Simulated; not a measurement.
A crystal relaxed with r2SCAN in a plane-wave code has space group R-3m:H (No. 166) and a = 4.355 Å, c = 43.170 Å.

```json
{"atom": "Xx", "site": "3a", "x": "0.0000", "y": "0.0000", "z": "0.0000"}
{"atom": "Sb", "site": "6c", "x": "0.6667", "y": "0.3333", "z": "0.7566"}
{"atom": "Te", "site": "6c", "x": "0.3333", "y": "0.6667", "z": "0.7948"}
{"atom": "Te", "site": "6c", "x": "0.3333", "y": "0.6667", "z": "0.9562"}
```

The r2SCAN gap is direct at T: 0.59 eV. With HSE06 the gap is 0.70 eV and direct, at T. Meshes: r2SCAN 8×8×8, HSE06 4×4×4.

Q: Which element is Xx?
A. Si
B. Sn
C. Pb
D. C

A: B. Xx is Sn: SnSb2Te4 (started from an entry of an open crystallographic database). Sn is surrounded by 6 Te at 3.15 Å; Sb is surrounded by 6 Te at 3.01–3.21 Å; Te is surrounded by 3 Sb at 3.01 Å; Te is surrounded by 3 Sn at 3.15 Å and 3 Sb at 3.21 Å.

Spin-unpolarised throughout; all numbers are computed.

No spin-orbit coupling is included; it can move band edges with weight on the heavy atoms by tenths of an eV.

Run times: 6 timed runs behind this (inputs of 7 atoms) took 41 s to 3.7 min of wall time each (median 2 min), on 2 threads of AMD EPYC 7R13 (Zen 3), plus one NVIDIA H100 GPU for 2 of the runs. The hosts were shared, and the program was a development build.
